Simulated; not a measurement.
# LaGaO3 (R-3c): response to moved atoms and strain, part 2 of 2

Aim: move atoms of LaGaO3 (R-3c) or strain its cell, and read the forces, the stress and the rise in energy.

DFT r²SCAN, scalar-relativistic, plane waves, PAW. The steps go on from the part before.

### Step 3. Strain e3 = +0.03, atoms carried along

input.yaml reads:

```yaml
crystal:
  lattice:
    - [2.7653372712, 1.596568218, 4.5841663784]
    - [-2.7653372712, 1.596568218, 4.5841663784]
    - [0.0, -3.1931364359, 4.5841663784]
  atoms:
    - { symbol: La, position: [0.25, 0.25, 0.25] }
    - { symbol: La, position: [0.75, 0.75, 0.75] }
    - { symbol: Ga, position: [0.0, 0.0, 0.0] }
    - { symbol: Ga, position: [0.5, 0.5, 0.5] }
    - { symbol: O, position: [0.8108087794, 0.6891912206, 0.25] }
    - { symbol: O, position: [0.25, 0.8108087794, 0.6891912206] }
    - { symbol: O, position: [0.6891912206, 0.25, 0.8108087794] }
    - { symbol: O, position: [0.1891912206, 0.3108087794, 0.75] }
    - { symbol: O, position: [0.75, 0.1891912206, 0.3108087794] }
    - { symbol: O, position: [0.3108087794, 0.75, 0.1891912206] }
basis:
  ecutwfc: 500
  ecutrho_ratio: 4
kpoints:
  mp_grid: { grid: [4, 4, 4] }
hamiltonian:
  xc: r2scan
scf:
  occupations: { method: gaussian, width: 0.05 }
output:
  forces: true
  stress: true
  eigenvalues: true
```

Launch:

```bash
$ dft run input.yaml --threads 4 --pin off --max-ram 8192MiB --backend cpu --events-out ev --progress --plain --runs-dir out
```

What it wrote:

```text
Warning: RAYON_NUM_THREADS=4 ignored (pool sized by the plan → 4); use --threads N
Engine: dft, x86_64-unknown-linux-gnu
Pseudopotentials: kind: paw
Pseudopotential: La, paw, valence charge 11, recommended cutoff 500 eV (meta_gga), La.paw
Pseudopotential: Ga, paw, valence charge 13, recommended cutoff 500 eV (meta_gga), Ga.paw
Pseudopotential: O, paw, valence charge 6, recommended cutoff 500 eV (meta_gga), O.paw
Functional definition: r2SCAN
  parameter k0 = 0.174
  parameter k1 = 0.065
  parameter a1 = 4.9479
  exchange = r2scan_x(k0 = k0, k1 = k1, a1 = a1)
  correlation = r2scan_c
Crystal: 10 atoms, lattice volume = 121.436 Å³
Basis set: ecut = 500 eV, 3107 PW (Γ), exchange–correlation on 180×180×180 points (64 copies of the dense FFT grid, shifted against one another)
Bands: 52, of which v1, the nominal top of the filled ones, is band 42 counted from 1 (41 counted from 0)
Symmetry: 12 space group operations
Space group: R-3c (ITA 167), of the structure as read, at distance tolerance 5.0e-5 Å
k-points: 13 of 64
Non-local potential: La, projectors of the file, l = 0: 3, l = 1: 2, l = 2: 2, l = 3: 3
Non-local potential: Ga, projectors of the file, l = 0: 2, l = 1: 2, l = 2: 3, l = 3: 1
Non-local potential: O, projectors of the file, l = 0: 2, l = 1: 2, l = 2: 1
PAW form: soft (Blöchl's): semilocal exchange-correlation on the pseudo side does not see the compensation charge
PAW frozen core: La, regenerated for the run's functional (the file was generated under x = pbe(κ = 0.804, μ = 0.2195149727645171), c = pbe(β = 0.06672455060314922))
PAW frozen core: Ga, regenerated for the run's functional (the file was generated under x = pbe(κ = 0.804, μ = 0.2195149727645171), c = pbe(β = 0.06672455060314922))
PAW frozen core: O, regenerated for the run's functional (the file was generated under x = pbe(κ = 0.804, μ = 0.2195149727645171), c = pbe(β = 0.06672455060314922))
PAW one-centre angular grid: La, 974 points (default); XC on 160 Gauss nodes
PAW one-centre angular grid: Ga, 590 points (default); XC on 160 Gauss nodes
PAW one-centre angular grid: O, 302 points (default); XC on 160 Gauss nodes
Initial density: superposition of atomic densities (neutral atoms: chi_scale 0, normalization atom), corrected by the library's trained network
Initial wavefunctions: pseudopotential atomic-orbital guess
Functional: x = r2scan, c = r2scan; τ floored in thin density (d = 2e-4 eV/Å³)
SCF iter   1: F=—  HF=-23535.102841 eV  |F-HF|=—  |Δ(HF+E_count)|=         —  Δρ=1.37e-2  dr2=2.33e-1  dr2_τ=3.80e-1  ethr=1.77e-3  ⟨swp⟩=4.9  Hψ=2660  notcnv=0
preconditioner: auto → Resta (q_TF=auto, 2.566 Å⁻¹)  ε∞=4.8  [insulator: Δε(μ)=4.066 eV  Ē_g=15.798 eV  σ=0.050 eV  W_gap=1.00  n_scr=26 (ndim 8)  ℏωp=30.9 eV  f_vac=0.000  D(μ)=0.00/eV (n_scr^D=0)  ε∞_Penn≈4.8]
SCF iter   2: F=—  HF=-23535.336668 eV  |F-HF|=—  |Δ(HF+E_count)|=   2.34e-1  Δρ=6.39e-3  dr2=3.76e-2  dr2_τ=3.69e-3  ethr=2.77e-4  ⟨swp⟩=3.7  Hψ=1570  notcnv=0  defer=18
SCF iter   3: F=—  HF=-23535.330718 eV  |F-HF|=—  |Δ(HF+E_count)|=   5.95e-3  Δρ=2.63e-3  dr2=3.37e-3  dr2_τ=3.08e-4  ethr=4.47e-5  ⟨swp⟩=3.6  Hψ=1336  notcnv=0  defer=18
SCF iter   4: F=—  HF=-23535.330380 eV  |F-HF|=—  |Δ(HF+E_count)|=   3.38e-4  Δρ=5.75e-4  dr2=4.45e-4  dr2_τ=6.27e-5  ethr=4.01e-6  ⟨swp⟩=2.2  Hψ=1215  notcnv=0  defer=18
SCF iter   5: F=—  HF=-23535.330227 eV  |F-HF|=—  |Δ(HF+E_count)|=   1.53e-4  Δρ=2.31e-4  dr2=3.15e-5  dr2_τ=4.83e-6  ethr=5.30e-7  ⟨swp⟩=2.0  Hψ=1166  notcnv=0  defer=18
SCF iter   6: F=—  HF=-23535.330327 eV  |F-HF|=—  |Δ(HF+E_count)|=   1.00e-4  Δρ=3.46e-5  dr2=7.58e-7  dr2_τ=1.06e-7  ethr=3.75e-8  ⟨swp⟩=2.0  Hψ=1200  notcnv=0  defer=18
SCF iter   7: F=-23535.330328 eV  HF=-23535.330328 eV  |F-HF|=2.06e-9  |Δ(HF+E_count)|=   9.23e-7  Δρ=6.65e-6  dr2=3.18e-8  dr2_τ=3.85e-9  ethr=1.19e-10  ⟨swp⟩=11.2  Hψ=3274  notcnv=0
SCF 1 converged in 7 iterations: F = -23535.330328 eV  dr2 = 3.18e-8
SCF converged after 7 iterations
Free energy (F): -23535.330328 eV
Harris-Foulkes:  -23535.330328 eV  (|F-HF|=2.06e-9)
Internal energy: -23535.330328 eV  (E = F + TS)
E sigma→0 (E₀):  -23535.330328 eV
Fermi energy:    12.525215 eV
--- Per-component energies (eV) ---
  E_band       = 41.011408
  E_kinetic    = 1675.889921
  E_local      = -6022.364152  (includes V_loc(G=0)·N_el)
  E_nonlocal   = 1347.602679
  E_hartree    = 2645.635696
  E_xc         = -830.484894
  E_vxc        = -1074.355927  (∫ρ·V_xc dr)
  E_paw        = -15867.313529  (= ΣΔE_a)
  E_vpaw       = -1239.356390  (= ΣTr[D̂ρ^β])
  E_aug_tail   = 0.006033  (compensation charges beyond the density's cutoff)
  E_vtau       = 62.309659  (kinetic-family band-sum trace: ∫τ·v_τ [+ j·A + Jᵃ·Aᵃ] dr)
  E_ewald      = -6482.941322
  E_core_change = -1.360760  (= ΣΔE_core)
  E_smearing   = -0.000000  (= −TS)
  E_closure    = 0.000000  (closes the sum)
  Σ components = -23535.330328   (vs F -23535.330328, Δ=0.00e0)
--- Forces (eV/Å), atoms counted from 1 ---
  atom   1  La    -0.00000000     0.00000000     0.00000000
  atom   2  La     0.00000000    -0.00000000     0.00000000
  atom   3  Ga     0.00000000     0.00000000    -0.00000000
  atom   4  Ga     0.00000000    -0.00000000     0.00000000
  atom   5  O      0.01134888     0.00000000     0.00000000
  atom   6  O     -0.00567444     0.00982842    -0.00000000
  atom   7  O     -0.00567444    -0.00982842     0.00000000
  atom   8  O     -0.01134888     0.00000000    -0.00000000
  atom   9  O      0.00567444    -0.00982842     0.00000000
  atom  10  O      0.00567444     0.00982842    -0.00000000
  max |Σ_I F_I| component: 5.20e-18 eV/Å
--- Stress (GPa, compression-positive) ---
       -2.917380       0.000000       0.000000
        0.000000      -2.917380      -0.000000
        0.000000      -0.000000      -9.157619
  P = ⅓ Tr σ = -4.9975 GPa (-49.975 kbar)
--- Band table (eV; the first three rows and the last of 13) ---
  k-point 0: bands = ["-20.6457", "-20.4786", "-8.0531", "-7.2054", "-7.2054", "-7.1430", "-7.1430", "-6.9320", "-4.2669", "-3.9807", "-3.9807", "-3.7432", "-3.5833", "-3.5833", "-2.6651", "-2.6651", "-2.3391", "-2.3391", "-2.3370", "-2.3174", "-2.3107", "-2.3107", "-1.5059", "-1.5059", "2.7714", "6.3650", "6.3650", "6.4059", "8.5140", "8.6854", "8.6854", "9.0275", "9.3094", "9.3094", "9.4987", "9.9044", "9.9044", "10.1933", "10.1933", "10.2090", "10.2090", "10.2153", "14.5830", "15.3203", "15.3203", "15.6918", "15.6918", "15.7506", "15.8247", "15.8394", "15.9455", "15.9821"]
  k-point 1: bands = ["-20.6181", "-20.5001", "-8.1538", "-7.5701", "-7.2698", "-7.2214", "-7.0125", "-6.9285", "-4.1186", "-3.9346", "-3.6506", "-3.6329", "-3.4758", "-3.3732", "-2.5298", "-2.5284", "-2.3476", "-2.3404", "-2.3390", "-2.3275", "-2.3203", "-2.3120", "-1.6807", "-1.6802", "3.2718", "5.5482", "6.7372", "6.8054", "7.9714", "8.3966", "8.4549", "8.6609", "8.7596", "9.1476", "9.3766", "9.4806", "9.7090", "9.9340", "10.0531", "10.0741", "10.2118", "10.2738", "15.3575", "15.4749", "15.5121", "15.6580", "15.6914", "15.7347", "15.8135", "15.8440", "15.8664", "15.8980"]
  k-point 2: bands = ["-20.5561", "-20.5561", "-8.0571", "-8.0571", "-7.2953", "-7.2953", "-6.9396", "-6.9396", "-3.9357", "-3.9357", "-3.5333", "-3.5333", "-3.1349", "-3.1349", "-2.3715", "-2.3715", "-2.3481", "-2.3481", "-2.3388", "-2.3388", "-2.1605", "-2.1605", "-2.0664", "-2.0664", "4.3431", "4.3431", "7.5259", "7.5259", "7.6678", "7.6678", "8.1127", "8.1127", "8.5294", "8.5294", "8.8893", "8.8893", "9.6783", "9.6783", "10.0321", "10.0321", "10.3084", "10.3084", "15.6133", "15.6133", "15.6193", "15.6193", "15.7588", "15.7588", "15.8027", "15.8027", "15.8632", "15.8632"]
  k-point 12: bands = ["-20.5573", "-20.5573", "-7.8378", "-7.8378", "-7.2412", "-7.2412", "-7.2412", "-7.2412", "-3.6529", "-3.6529", "-3.6529", "-3.6529", "-3.3904", "-3.3904", "-2.3694", "-2.3694", "-2.3466", "-2.3466", "-2.3466", "-2.3466", "-2.0878", "-2.0878", "-2.0878", "-2.0878", "4.4757", "4.4757", "7.8385", "7.8385", "7.8385", "7.8385", "7.9039", "7.9039", "8.7680", "8.7680", "8.7680", "8.7680", "9.4585", "9.4585", "9.9819", "9.9819", "9.9819", "9.9819", "15.7153", "15.7153", "15.7153", "15.7153", "15.7296", "15.7296", "15.8851", "15.8851", "15.8946", "15.8946"]
```

Run time: 2.2 s. Hardware: 4 threads of Intel Xeon 6975P-C (Granite Rapids), shared host; peak memory 0.97 GiB.

This gives: volume 12.144 Å³/atom, pressure -5.00 GPa, mesh gap 4.12 eV.

### Step 4. All atoms moved at random (σ = 0.06 Å), cell strained at random (1 %)

input.yaml reads:

```yaml
crystal:
  lattice:
    - [2.8174405153, 1.571513929, 4.4724786916]
    - [-2.735345037, 1.6146724243, 4.4059878713]
    - [0.0784240925, -3.1656044705, 4.4318499999]
  atoms:
    - { symbol: La, position: [0.2609198554, 0.2665355316, 0.2357124423] }
    - { symbol: La, position: [0.7467755685, 0.7473522027, 0.7550196703] }
    - { symbol: Ga, position: [-0.0055065903, 0.0050432346, 0.0069995463] }
    - { symbol: Ga, position: [0.4865042307, 0.5042318913, 0.4994854649] }
    - { symbol: O, position: [0.8101192958, 0.6914964604, 0.2512081711] }
    - { symbol: O, position: [0.2515139185, 0.7858005162, 0.7076420444] }
    - { symbol: O, position: [0.6906850898, 0.2596044161, 0.7991736945] }
    - { symbol: O, position: [0.1970001096, 0.3055026472, 0.7356959404] }
    - { symbol: O, position: [0.7474346978, 0.2015331545, 0.3077788965] }
    - { symbol: O, position: [0.3145538242, 0.7328999453, 0.2012841294] }
basis:
  ecutwfc: 500
  ecutrho_ratio: 4
kpoints:
  mp_grid: { grid: [4, 4, 4] }
hamiltonian:
  xc: r2scan
scf:
  occupations: { method: gaussian, width: 0.05 }
output:
  forces: true
  stress: true
  eigenvalues: true
```

Launch:

```bash
$ dft run input.yaml --threads 4 --pin off --max-ram 8192MiB --backend cpu --events-out ev --progress --plain --runs-dir out
```

What it wrote (excerpt; [...] marks lines left out):

```text
Warning: RAYON_NUM_THREADS=4 ignored (pool sized by the plan → 4); use --threads N
[...]
[... 5 set-up lines as earlier in the session ...]
[...]
Crystal: 10 atoms, lattice volume = 117.213 Å³
Basis set: ecut = 500 eV, 2965 PW (Γ), exchange–correlation on 180×160×160 points (64 copies of the dense FFT grid, shifted against one another)
Bands: 52, of which v1, the nominal top of the filled ones, is band 42 counted from 1 (41 counted from 0)
Symmetry: 1 space group operations
Space group: P1 (ITA 1), of the structure as read, at distance tolerance 4.9e-5 Å
k-points: 36 of 64 (time reversal used)
[...]
SCF converged after 8 iterations
Free energy (F): -23535.114854 eV
[...]
E sigma→0 (E₀):  -23535.114854 eV
Fermi energy:    13.370014 eV
[...]
--- Forces (eV/Å), atoms counted from 1 ---
  atom   1  La    -0.17251654    -0.87742909    -0.33268217
  atom   2  La     0.04500872     0.45828661     0.02655441
  atom   3  Ga     0.35417794     0.39639692    -0.56830361
  atom   4  Ga     0.88252562     0.23620145     1.15699083
  atom   5  O     -0.25779747     0.18893713     0.18427871
  atom   6  O     -1.00591787     0.10928309     0.63693069
  atom   7  O      0.53443967    -0.45928917     0.30206651
  atom   8  O     -0.00417112    -1.03651255    -0.41239219
[...]
--- Stress (GPa, compression-positive) ---
        0.769610       2.234228      -2.096536
        2.234228       2.440593      -0.565326
       -2.096536      -0.565326       2.693146
  P = ⅓ Tr σ = 1.9678 GPa (19.678 kbar)
--- Band table (eV; the first three rows and the last of 36) ---
[...]
```

Run time: 6.4 s. Hardware: 4 threads of Intel Xeon 6975P-C (Granite Rapids), shared host; peak memory 0.84 GiB.

Read off: volume 11.721 Å³/atom, pressure 1.97 GPa, gap on the mesh 4.40 eV.

Forces on the atoms, as numbers:

```tsv
atom	x (eV/Å)	y (eV/Å)	z (eV/Å)
La1	-0.173	-0.877	-0.333
La2	0.045	0.458	0.027
Ga3	0.354	0.396	-0.568
Ga4	0.883	0.236	1.157
O5	-0.258	0.189	0.184
O6	-1.006	0.109	0.637
O7	0.534	-0.459	0.302
O8	-0.004	-1.037	-0.412
O9	0.754	0.184	-0.473
O10	-1.129	0.800	-0.520
```

### Step 5. The distortions side by side

The summary covers parts 1 to 2.

| change | change of free energy (meV/atom) | largest force (eV/Å) | largest change of stress (GPa) |
| --- | --- | --- | --- |
| atom 8 (O) moved 0.12 Å along x | 5.10 | 0.800 | 0.75 |
| strain e3 = +0.03, atoms carried along | 10.45 | 0.011 | 9.14 |
| all atoms moved at random (σ = 0.06 Å), cell strained at random (1 %) | 31.99 | 1.479 | 2.71 |

Moving atom 8 by 0.12 Å meets a restoring force of 0.794 eV/Å along the move, a force constant of about 6.6 eV/Å². The strain e3 = +0.03 changes that stress component by -9.14 GPa (compression positive), a ratio of 305 GPa; that is a secant over a finite strain with the atoms carried along, not the elastic constant. No change lowers the energy by more than 0.5 meV/atom; other distortions weren't tried.
